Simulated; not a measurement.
# CoCN (R3m): a series of runs

Runs on CoCN. Level: r2SCAN. Tasks: single point, equation of state.

Everything below comes from runs of the program. Logs are shortened: lines on timing, memory, paths and dates and some standing lists are left out, and cuts for length are marked.

## (1) The structure

Symmetry: R3m, No. 160, trigonal system. The conventional cell has a = 2.804 Å, b = 2.804 Å, c = 10.821 Å, α = 90.00°, β = 90.00°, γ = 120.00°. Around Co (site symmetry 3m) lie 3 N at 1.99 Å and 3 C at 2.00 Å. N (site symmetry 3m) is surrounded by 1 C at 1.27 Å. Around C (site symmetry 3m) lie 1 N at 1.27 Å.

The cell comes from a database or a generator and needn't be the stable form of this composition.

## (2) Single point, r2SCAN, collinear spin, ferromagnetic start, 7.70 Å³/atom (volume scaled by 0.94)

File input.yaml:

```yaml
crystal:
  lattice:
    - [1.3733681947, 0.7929144969, 3.5334041227]
    - [-1.3733681947, 0.7929144969, 3.5334041227]
    - [0.0, -1.5858289938, 3.5334041227]
  atoms:
    - { symbol: Co, position: [0.002505, 0.002505, 0.002505], spin: 2.0 }
    - { symbol: "N", position: [0.561834, 0.561834, 0.561834] }
    - { symbol: C, position: [0.44487767, 0.44487767, 0.44487767] }
hamiltonian:
  xc: r2scan
  pseudopotentials: { kind: paw }
magnetization:
  spin_polarized: true
kpoints:
  mp_grid: { grid: [11, 11, 11] }
scf:
  occupations: { method: fermi_dirac, width: 0.05 }
output:
  forces: true
  stress: true
  eigenvalues: true
```

Potentials or basis: built-in PAW.

Started as:

```console
> dft run input.yaml --threads 2 --pin off --max-ram 5632MiB --backend cpu --events-out ev --progress --plain --runs-dir out
```

What it wrote:

```text
Warning: RAYON_NUM_THREADS=2 ignored (pool sized by the plan → 2); use --threads N
Engine: dft, x86_64-unknown-linux-gnu
Pseudopotentials: kind: paw
Pseudopotential: Co, paw, valence charge 17, recommended cutoff 500 eV (meta_gga), Co.paw
Pseudopotential: N, paw, valence charge 5, recommended cutoff 500 eV (meta_gga), N.paw
Pseudopotential: C, paw, valence charge 4, recommended cutoff 500 eV (meta_gga), C.paw
Functional definition: r2SCAN
  parameter k0 = 0.174
  parameter k1 = 0.065
  parameter a1 = 4.9479
  exchange = r2scan_x(k0 = k0, k1 = k1, a1 = a1)
  correlation = r2scan_c
Crystal: 3 atoms, lattice volume = 23.086 Å³
Basis set: ecut = 500 eV, 553 PW (Γ), exchange–correlation on 120×120×120 points (64 copies of the dense FFT grid, shifted against one another)
Bands: 18, of which v1, the nominal top of the filled ones, is band 13 counted from 1 (12 counted from 0)
Symmetry: 6 space group operations
Space group: R3m (ITA 160), of the structure as read, at distance tolerance 2.8e-5 Å
Magnetic group: BNS 160.65 (UNI 1295), of the structure as read, at distance tolerance 2.8e-5 Å
k-points: 146 of 1331 (time reversal used)
Non-local potential: Co, projectors of the file, l = 0: 3, l = 1: 2, l = 2: 3, l = 3: 1
Non-local potential: N, projectors of the file, l = 0: 2, l = 1: 2, l = 2: 1
Non-local potential: C, projectors of the file, l = 0: 2, l = 1: 2, l = 2: 1
PAW form: soft (Blöchl's): semilocal exchange-correlation on the pseudo side does not see the compensation charge
PAW frozen core: Co, regenerated for the run's functional (the file was generated under x = pbe(κ = 0.804, μ = 0.2195149727645171), c = pbe(β = 0.06672455060314922))
PAW frozen core: N, regenerated for the run's functional (the file was generated under x = pbe(κ = 0.804, μ = 0.2195149727645171), c = pbe(β = 0.06672455060314922))
PAW frozen core: C, regenerated for the run's functional (the file was generated under x = pbe(κ = 0.804, μ = 0.2195149727645171), c = pbe(β = 0.06672455060314922))
PAW one-centre angular grid: Co, 590 points (default); XC on 160 Gauss nodes
PAW one-centre angular grid: N, 302 points (default); XC on 160 Gauss nodes
PAW one-centre angular grid: C, 302 points (default); XC on 239 of its mesh's 2573 points in the sphere
Initial density: superposition of atomic densities (chi_scale 0.1, normalization cell, long waves kept (reshape's long-wave potential 0.01 eV rms))
Starting moments: Σ|m| = 2 μB on 1 of 3 sites
[... 24 lines left out ...]
SCF iter  20: F=-5766.965987 eV  HF=-5766.965987 eV  |F-HF|=2.00e-10  |Δ(HF+E_count)|=  3.96e-10  Δρ=4.16e-7 (↑2.44e-7 ↓4.16e-7)  dr2=4.52e-11  dr2_τ=5.20e-13  dr2_m=1.08e-11  M=0.000 μB ∫|m|=0.000 μB  ethr=1.00e-12  ⟨swp⟩=2.0  Hψ=10239  notcnv=0
SCF 1 converged in 20 iterations: F = -5766.965987 eV  dr2 = 4.52e-11
WARN: the starting moments were not kept: the SCF closed with an absolute magnetisation of 8.9e-6 μB, where they sum to 2 μB in size (1 site). That is at most 0.1 of that sum. Measured as dr2_m measures the in/out step, that magnetisation stands 1.1e-10 eV from none, at or under the dr2_threshold of 1.0e-7 eV: it is no larger than a step whose dr2_m would equal this threshold. The system may hold no moment; this SCF shows only that its start led to no more than that. To try another start: raise the starting moments (crystal.atoms[].spin, magnetization.per_species, magnetization.initial_magnetization, or on a non-collinear deck that types none of these the spinor_matrix: blocks that start its atoms; where the total moment is fixed, keep their sum and leave initial_magnetization as it is; typed ones take the place of any that the run laid by itself, positive ones on a crystal's lanthanoids without a Hubbard term where scf.initial_density.shell_occupations: [] is typed) or, if the notice of its spin-set hold's release reads "site moments contracting" or "site moments show no strong build", lengthen the hold (scf.mixing.spin_hold: { on: { confirm: 4 } }). Each may lead to a state that holds a moment. A second SCF, from the converged charge density, with the starting moments and any scf.initial_density.shell_occupations laid on it anew, would have followed, and was not run: the deck does not ask for one (magnetization.retry_lost_moments is false, the default). To let it run, set magnetization.retry_lost_moments: true and run the deck again, where that key's refused combinations let it; where memory then withholds it, that run's warning says so.
this state was not tested for a lower state beside it, because the mixer in use, unlike msr1, does not test its closes by its own steps (another_mixer; see scf.mixing.algorithm and scf.lower_state_search)
SCF converged after 20 iterations
Magnetization: 0.0000 μB (13.0000 up, 13.0000 down)
Absolute magnetization: 0.0000 μB (∫|ρ↑−ρ↓|, with the PAW one-centre terms)
Spin contamination: 0.0000 ħ² per cell (⟨S²⟩ above its minimum at these occupations)
Per-site moments (μB) at R_I (Å): [(5.875400313536759e-6, 0.8051094572189407), (-5.711144965047891e-7, 0.5114017985148537), (-4.77126587585897e-7, 0.5114017985148537)]
Free energy (F): -5766.965987 eV
Harris-Foulkes:  -5766.965987 eV  (|F-HF|=2.00e-10)
Internal energy: -5766.960934 eV  (E = F + TS)
E sigma→0 (E₀):  -5766.963460 eV
Entropy (-TS):   -0.005053 eV (-1.684 meV/atom)
Fermi energy:    14.827757 eV
--- Per-component energies (eV) ---
  E_band       = -292.584209
  E_kinetic    = 678.491923
  E_local      = -3630.695725  (includes V_loc(G=0)·N_el)
  E_nonlocal   = 531.088016
  E_hartree    = 1509.187737
  E_xc         = -264.575792
  E_vxc        = -379.697354  (∫ρ·V_xc dr)
  E_paw        = -1753.432727  (= ΣΔE_a)
  E_vpaw       = -533.111321  (= ΣTr[D̂ρ^β])
  E_aug_tail   = 0.000064  (compensation charges beyond the density's cutoff)
  E_vtau       = 22.964326  (kinetic-family band-sum trace: ∫τ·v_τ [+ j·A + Jᵃ·Aᵃ] dr)
  E_ewald      = -2836.674886
  E_core_change = -0.349545  (= ΣΔE_core)
  E_smearing   = -0.005053  (= −TS)
  E_closure    = -0.000000  (closes the sum)
  Σ components = -5766.965987   (vs F -5766.965987, Δ=0.00e0)
--- Forces (eV/Å), atoms counted from 1 ---
  atom   1  Co     0.00000000     0.00000000    -0.09648937
  atom   2  N     -0.00000000    -0.00000000     0.97031237
  atom   3  C     -0.00000000     0.00000000    -0.87384762
  max |Σ_I F_I| component: 2.46e-5 eV/Å
--- Stress (GPa, compression-positive) ---
        9.944482       0.000000       0.000000
        0.000000       9.944482       0.000000
        0.000000       0.000000      19.899453
  P = ⅓ Tr σ = 13.2628 GPa (132.628 kbar)
--- Band table (eV; the first three rows and the last of 292) ---
  k-point 0 ↑: bands = ["-83.9750", "-45.8394", "-45.8394", "-45.7423", "-6.4568", "4.6752", "5.4785", "11.0083", "11.0083", "12.3225", "12.3225", "13.0155", "13.1975", "13.1975", "22.1159", "22.1159", "26.0908", "26.5955"]
  k-point 1 ↑: bands = ["-83.9742", "-45.8473", "-45.8413", "-45.7411", "-6.3391", "4.6108", "5.6169", "10.7743", "10.8596", "11.7529", "12.1509", "13.0984", "13.6138", "13.6591", "21.5898", "21.8061", "26.3623", "27.2669"]
  k-point 2 ↑: bands = ["-83.9721", "-45.8685", "-45.8465", "-45.7379", "-6.0073", "4.4816", "5.9293", "9.7172", "10.3724", "11.5953", "12.2832", "13.1862", "14.1901", "14.2571", "20.4529", "20.9856", "27.0402", "28.3886"]
  k-point 145 ↓: bands = ["-83.9742", "-45.8473", "-45.8413", "-45.7433", "-5.8231", "1.1924", "9.1293", "9.4724", "10.1177", "12.3868", "12.9920", "13.0382", "15.6946", "15.7548", "19.8125", "20.0227", "23.4056", "28.4839"]
```

Run time: 75 s. Hardware: 2 threads of Intel Xeon at 2.50GHz (Skylake/Cascade Lake), shared host; peak memory 0.62 GiB.

What came out:

```yaml
Free_energy: -5766.9660 eV
Pressure: 13.3 GPa
Largest_force: 0.970 eV/Å
Band_gap_on_the_k_mesh: none (metal or under the smearing width)
Net_moment: 0.00 μB per cell
Absolute_moment: 0.00 μB per cell
```

Caveat: the magnetic or orbital state may not be the lowest; the starting moments collapsed, and a magnetic state may lie lower; the PAW data sets come from PBE, with cores solved anew for the run's functional, which leaves a small shift of forces and pressure; the starting moments weren't kept.

## (3) Single point, r2SCAN, collinear spin, ferromagnetic start, 7.86 Å³/atom (volume scaled by 0.96)

input.yaml: that of step 2 with these lines changed.

```diff
@@ -2,5 +2,5 @@
   lattice:
-    - [1.3733681947, 0.7929144969, 3.5334041227]
-    - [-1.3733681947, 0.7929144969, 3.5334041227]
-    - [0.0, -1.5858289938, 3.5334041227]
+    - [1.3830401204, 0.7984985858, 3.5582880702]
+    - [-1.3830401204, 0.7984985858, 3.5582880702]
+    - [0.0, -1.5969971716, 3.5582880702]
   atoms:
```

Potentials or basis: built-in PAW.

Started as:

```console
> dft run input.yaml --threads 2 --pin off --max-ram 5632MiB --backend cpu --events-out ev --progress --plain --runs-dir out
```

Wall time 86 s (2 threads of Intel Xeon at 2.50GHz (Skylake/Cascade Lake), shared host); peak memory 0.62 GiB.

Results (log left out):

| Quantity | Value |
| --- | --- |
| Free energy | -5766.9953 eV |
| Pressure | 6.0 GPa |
| Largest force | 0.526 eV/Å |
| Band gap on the k mesh | none (metal or under the smearing width) |
| Net moment | 0.00 μB per cell |
| Absolute moment | 0.00 μB per cell |

Caveat: the magnetic or orbital state may not be the lowest; the starting moments collapsed, and a magnetic state may lie lower; the PAW data sets come from PBE, with cores solved anew for the run's functional, which leaves a small shift of forces and pressure; the starting moments weren't kept.

## (4) Single point, r2SCAN, collinear spin, ferromagnetic start, 8.02 Å³/atom (volume scaled by 0.98)

input.yaml: that of step 3 with these lines changed.

```diff
@@ -2,5 +2,5 @@
   lattice:
-    - [1.3830401204, 0.7984985858, 3.5582880702]
-    - [-1.3830401204, 0.7984985858, 3.5582880702]
-    - [0.0, -1.5969971716, 3.5582880702]
+    - [1.3925786295, 0.8040056466, 3.5828287634]
+    - [-1.3925786295, 0.8040056466, 3.5828287634]
+    - [0.0, -1.6080112932, 3.5828287634]
   atoms:
```

Started as:

```console
> dft run input.yaml --threads 2 --pin off --max-ram 5632MiB --backend cpu --events-out ev --progress --plain --runs-dir out
```

Run time: 77 s. Hardware: 2 threads of Intel Xeon at 2.50GHz (Skylake/Cascade Lake), shared host; peak memory 0.63 GiB.

It converged, with:

```
Free energy            : -5767.0036 eV
Pressure               : -0.5 GPa
Largest force          : 0.105 eV/Å
Band gap on the k mesh : none (metal or under the smearing width)
Net moment             : 0.00 μB per cell
Absolute moment        : 0.00 μB per cell
```

Caveat: the magnetic or orbital state may not be the lowest; the starting moments collapsed, and a magnetic state may lie lower; the PAW data sets come from PBE, with cores solved anew for the run's functional, which leaves a small shift of forces and pressure; the starting moments weren't kept.

## (5) Single point, r2SCAN, collinear spin, ferromagnetic start, 8.19 Å³/atom

input.yaml: that of step 4 with these lines changed.

```diff
@@ -2,5 +2,5 @@
   lattice:
-    - [1.3925786295, 0.8040056466, 3.5828287634]
-    - [-1.3925786295, 0.8040056466, 3.5828287634]
-    - [0.0, -1.6080112932, 3.5828287634]
+    - [1.40198823, 0.809438282, 3.6070378002]
+    - [-1.40198823, 0.809438282, 3.6070378002]
+    - [0.0, -1.618876564, 3.6070378002]
   atoms:
@@ -22 +22,5 @@
   eigenvalues: true
+  write_density: true
+  write_potential: true
+  elf: true
+  volumetric_format: npy
```

Started as:

```console
> dft run input.yaml --threads 2 --pin off --max-ram 5632MiB --backend cpu --events-out ev --progress --plain --runs-dir out
```

Run time: 1.7 min. Hardware: 2 threads of Intel Xeon at 2.50GHz (Skylake/Cascade Lake), shared host; peak memory 0.63 GiB.

It converged, with:

- Free energy: -5766.9929 eV
- Pressure: -6.3 GPa
- Largest force: 0.395 eV/Å
- Band gap on the k mesh: none (metal or under the smearing width)
- Net moment: 0.00 μB per cell
- Absolute moment: 0.00 μB per cell

Caveat: the magnetic or orbital state may not be the lowest; the starting moments collapsed, and a magnetic state may lie lower; the PAW data sets come from PBE, with cores solved anew for the run's functional, which leaves a small shift of forces and pressure; the starting moments weren't kept.

## (6) Single point, r2SCAN, collinear spin, ferromagnetic start, 8.35 Å³/atom (volume scaled by 1.02)

input.yaml: that of step 5 with these lines changed.

```diff
@@ -2,5 +2,5 @@
   lattice:
-    - [1.40198823, 0.809438282, 3.6070378002]
-    - [-1.40198823, 0.809438282, 3.6070378002]
-    - [0.0, -1.618876564, 3.6070378002]
+    - [1.4112731909, 0.8147989566, 3.6309261639]
+    - [-1.4112731909, 0.8147989566, 3.6309261639]
+    - [0.0, -1.6295979133, 3.6309261639]
   atoms:
```

Potentials or basis: built-in PAW.

Started as:

```console
> dft run input.yaml --threads 2 --pin off --max-ram 5632MiB --backend cpu --events-out ev --progress --plain --runs-dir out
```

It took 2.4 min on 2 threads of Intel Xeon at 2.50GHz (Skylake/Cascade Lake), shared host; peak memory 0.85 GiB.

The run converged. Its results:

```yaml
Free_energy: -5766.9653 eV
Pressure: -11.6 GPa
Largest_force: 0.773 eV/Å
Band_gap_on_the_k_mesh: none (metal or under the smearing width)
Net_moment: 0.00 μB per cell
Absolute_moment: 0.00 μB per cell
```

Caveat: the magnetic or orbital state may not be the lowest; the starting moments collapsed, and a magnetic state may lie lower; the PAW data sets come from PBE, with cores solved anew for the run's functional, which leaves a small shift of forces and pressure; the starting moments weren't kept.

## (7) Single point, r2SCAN, collinear spin, ferromagnetic start, 8.51 Å³/atom (volume scaled by 1.04)

input.yaml: that of step 6 with these lines changed.

```diff
@@ -2,5 +2,5 @@
   lattice:
-    - [1.4112731909, 0.8147989566, 3.6309261639]
-    - [-1.4112731909, 0.8147989566, 3.6309261639]
-    - [0.0, -1.6295979133, 3.6309261639]
+    - [1.4204375593, 0.8200900072, 3.6545042672]
+    - [-1.4204375593, 0.8200900072, 3.6545042672]
+    - [0.0, -1.6401800144, 3.6545042672]
   atoms:
@@ -22,5 +22 @@
   eigenvalues: true
-  write_density: true
-  write_potential: true
-  elf: true
-  volumetric_format: npy
```

Started as:

```console
> dft run input.yaml --threads 2 --pin off --max-ram 5632MiB --backend cpu --events-out ev --progress --plain --runs-dir out
```

Wall time 2.5 min (2 threads of Intel Xeon at 2.50GHz (Skylake/Cascade Lake), shared host); peak memory 0.86 GiB.

The run converged. Its results:

* Free energy: -5766.9224 eV
* Pressure: -16.3 GPa
* Largest force: 1.131 eV/Å
* Band gap on the k mesh: none (metal or under the smearing width)
* Net moment: 0.00 μB per cell
* Absolute moment: 0.00 μB per cell

Caveat: the magnetic or orbital state may not be the lowest; the starting moments collapsed, and a magnetic state may lie lower; the PAW data sets come from PBE, with cores solved anew for the run's functional, which leaves a small shift of forces and pressure; forces of over 1 eV/Å show positions far from the minimum, so gaps and moduli don't describe the material at rest; the starting moments weren't kept.

## (8) Single point, r2SCAN, collinear spin, ferromagnetic start, 8.68 Å³/atom (volume scaled by 1.06)

input.yaml: that of step 7 with these lines changed.

```diff
@@ -2,5 +2,5 @@
   lattice:
-    - [1.4204375593, 0.8200900072, 3.6545042672]
-    - [-1.4204375593, 0.8200900072, 3.6545042672]
-    - [0.0, -1.6401800144, 3.6545042672]
+    - [1.4294851762, 0.8253136513, 3.677781992]
+    - [-1.4294851762, 0.8253136513, 3.677781992]
+    - [0.0, -1.6506273026, 3.677781992]
   atoms:
```

Started as:

```console
> dft run input.yaml --threads 2 --pin off --max-ram 5632MiB --backend cpu --events-out ev --progress --plain --runs-dir out
```

It took 4.5 min on 2 threads of Intel Xeon at 2.50GHz (Skylake/Cascade Lake), shared host; peak memory 0.87 GiB.

It converged, with:

- Free energy: -5766.8659 eV
- Pressure: -20.5 GPa
- Largest force: 1.469 eV/Å
- Band gap on the k mesh: none (metal or under the smearing width)
- Net moment: 0.00 μB per cell
- Absolute moment: 0.00 μB per cell

Caveat: the magnetic or orbital state may not be the lowest; the starting moments collapsed, and a magnetic state may lie lower; the PAW data sets come from PBE, with cores solved anew for the run's functional, which leaves a small shift of forces and pressure; forces of over 1 eV/Å show positions far from the minimum, so gaps and moduli don't describe the material at rest; the starting moments weren't kept.

## (9) Equation of state, r2SCAN, collinear spin, ferromagnetic start

Potentials or basis: built-in PAW.

No new run: the results of the series are fitted here.

Results:

```yaml
Equilibrium_volume: 8.01 Å³/atom
Bulk_modulus_at_fixed_shape_and_positions: 304 GPa
Pressure_derivative_of_the_bulk_modulus: 4.3
```

Energy against volume, from the lowest point:
```tsv
volume (Å³/atom)	energy (meV/atom)
7.695	12.53
7.859	2.75
8.023	0.00
8.187	3.56
8.350	12.77
8.514	27.06
8.678	45.91
```

Caveat: the magnetic or orbital state may not be the lowest; the cell was scaled at fixed shape and fractional positions, which overstates the stiffness of a crystal with free parameters, most of all of layers and chains; the PAW data sets were made with another functional, which shifts forces and pressure a little.
